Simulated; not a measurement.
# NbCl4: a short molecular-dynamics run

A trajectory of NbCl4, a database structure with 10 atoms that was not relaxed first: 30 steps of 2 fs at constant energy, with velocities drawn for 100 K.

Program: an electronic-structure code. Level of theory: DFT PBE, plane waves, PAW, scalar-relativistic, no spin polarisation. These are calculated values, not measurements.

## (1) The structure to begin with

The cell holds 10 atoms (Cl8Nb2): a = 6.782 Å, b = 6.785 Å, c = 6.958 Å, α = 107.87°, β = 60.83°, γ = 119.99°.

As a file:

```
CELL_PARAMETERS angstrom
0.00000 6.78223 0.00000
3.89827 -3.39111 4.39709
4.19308 3.39111 -4.39709
ATOMIC_POSITIONS crystal
Cl 0.66734 0.19182 0.85714
Cl 0.33266 0.80818 0.14286
Cl 0.26673 0.74410 0.69806
Cl 0.22069 0.25590 0.30194
Cl 0.73327 0.25590 0.30194
Cl 0.77931 0.74410 0.69806
Cl 0.21320 0.24133 0.81493
Cl 0.78680 0.75867 0.18507
Nb 0.22198 0.00000 0.00000
Nb 0.77802 0.00000 0.00000
```

## (2) Dynamics

input.yaml

```yaml
crystal:
  lattice:
    - [0.0, 6.782227, -3.9e-07]
    - [3.898274, -3.39111325, 4.39708619]
    - [4.193082, 3.39111325, -4.39708619]
  atoms:
    - { symbol: Cl, position: [0.66734, 0.19182, 0.85714] }
    - { symbol: Cl, position: [0.33266, 0.80818, 0.14286] }
    - { symbol: Cl, position: [0.26673, 0.7441, 0.69806] }
    - { symbol: Cl, position: [0.22069, 0.2559, 0.30194] }
    - { symbol: Cl, position: [0.73327, 0.2559, 0.30194] }
    - { symbol: Cl, position: [0.77931, 0.7441, 0.69806] }
    - { symbol: Cl, position: [0.2132, 0.24133, 0.81493] }
    - { symbol: Cl, position: [0.7868, 0.75867, 0.18507] }
    - { symbol: Nb, position: [0.22198, 0.0, 0.0] }
    - { symbol: Nb, position: [0.77802, 0.0, 0.0] }
kpoints:
  mp_grid: { grid: [3, 3, 3] }
magnetization:
  spin_polarized: false
scf:
  occupations: { method: gaussian, width: 0.1 }
hamiltonian:
  pseudopotentials: { kind: paw }
  xc: pbe
basis:
  ecutwfc: 420
md:
  timestep: 2.0
  n_steps: 30
  ensemble: nve
  temperature: 100.0
  initial_velocities: maxwell_boltzmann
  seed: 156700
```

Started as:

```bash
> dft run input.yaml --threads 2 --pin off --max-ram 2560MiB --backend cpu --events-out ev --progress --plain --runs-dir out
```

Q: Predict the outcome of this session. Wanted: temperature, first and last step; temperature, second half; potential energy, second half; largest change of the total energy; mean square displacement, second half.

As calculated:

| quantity | value |
| --- | --- |
| length | 30 steps of 2 fs |
| temperature, first and last step | 100 and 158 K |
| temperature, second half | mean 222 K, from 151 to 378 K |
| potential energy, second half | -14 meV/atom from the start |
| largest change of the total energy | 0.14 meV/atom |
| mean square displacement, second half | Cl 0.035, Nb 0.004 Å² |

The temperature starts at 100 K and averages 222 K in the second half, where it ranges from 151 to 378 K; the start was no minimum (force components up to 2.2 eV/Å), and the potential energy that it sheds (14 meV/atom) turns into motion. The total energy strays from its start by at most 0.14 meV/atom, 0.5 % of the mean kinetic energy, so a step of 2 fs is short enough over this time. No atom gets farther than 0.43 Å from its start, with the drift of the whole removed, against a typical distance of 2.3 Å between sites at the start. 60 fs on 10 atoms is far too short and small for converged averages.

Timing: the run behind this (10 atoms in its input) took 73 s (wall time) on 2 threads (processor not recorded). The program was a development build.
